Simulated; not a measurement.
## Calculated 17O NMR of the central transition for SiO2

Cell: a computed structure from the Materials Project (it need not be an observed phase), taken as it stands.

Space group P2_1 (No. 4); a = 4.9308, b = 8.1797, c = 5.0051 Å, β = 118.37°.

```
site  Wyckoff  site symmetry       x       y       z
 Si1       2a              1  0.5815  0.9378  0.3495
 Si2       2a              1  0.7458  0.5637  0.3062
  O5       2a              1  0.4512  0.9463  0.5902
  O6       2a              1  0.6508  0.7507  0.3094
  O7       2a              1  0.1091  0.5454  0.5341
  O8       2a              1  0.6775  0.5113  0.9694
```

One atom of each set is listed.

Level of theory: DFT, PBE, plane waves and PAW, scalar-relativistic, 420 eV cutoff, Γ-centred 5×3×5 k-points, Fermi–Dirac smearing 0.02 eV.

17O has I = 5/2 and Q = -25.58 mb (Pyykkö 2018); at 28.2 T its Larmor frequency is ν₀ = 162.8 MHz. Only the quadrupole interaction is simulated: positions count from each site's isotropic chemical shift, and J coupling is left out, as are shift anisotropy and dipolar coupling, which fast spinning averages.

Q: Give C_Q, η, the quadrupolar product P_Q = |C_Q|(1 + η²/3)^½, the second-order isotropic shift and the breadth of the pattern (fast magic-angle spinning) for each O site.

A: 

```json
{"site": "O5", "first shell": "2 Si at 1.61–1.62 Å, angle 141°", "C_Q (MHz)": "-5.60", "η": "0.23", "P_Q (MHz)": "5.64", "δ_QIS (ppm)": "-7.21", "breadth (kHz)": "2.66"}
{"site": "O6", "first shell": "2 Si at 1.60 Å, angle 174°", "C_Q (MHz)": "-6.28", "η": "0.03", "P_Q (MHz)": "6.28", "δ_QIS (ppm)": "-8.93", "breadth (kHz)": "3.15"}
{"site": "O7", "first shell": "2 Si at 1.61 Å, angle 148°", "C_Q (MHz)": "-5.81", "η": "0.15", "P_Q (MHz)": "5.84", "δ_QIS (ppm)": "-7.71", "breadth (kHz)": "2.80"}
{"site": "O8", "first shell": "2 Si at 1.61 Å, angle 144°", "C_Q (MHz)": "-5.68", "η": "0.20", "P_Q (MHz)": "5.72", "δ_QIS (ppm)": "-7.40", "breadth (kHz)": "2.72"}
```

δ_QIS = −(ν_Q²/30ν₀²)[I(I+1) − 3/4](1 + η²/3) × 10⁶ ppm with ν_Q = 3|C_Q|/[2I(2I−1)]; it falls as 1/B₀² in ppm, and the breadth as 1/B₀ in kHz.

At O5, O7 and O8 V_zz runs parallel to the line that joins its two neighbours (within 1°) in each case. At O6 V_zz points along the line of its two bonds (within 1°).

At this cell the principal stresses reach 5 GPa in size with PBE, which can matter for small gradients. The largest force is 0.3 eV/Å, so the atoms aren't at the calculated equilibrium and relaxing them would move these values.

Time and hardware: the run behind this (12 atoms in its input) took 31 s (wall time) on one thread of Arm Neoverse V1. Launch command: `dft run input.yaml --threads 1 --pin off --max-ram 2560MiB --backend cpu --events-out ev --progress --plain --runs-dir out`. The host was shared, and the program was a development build.
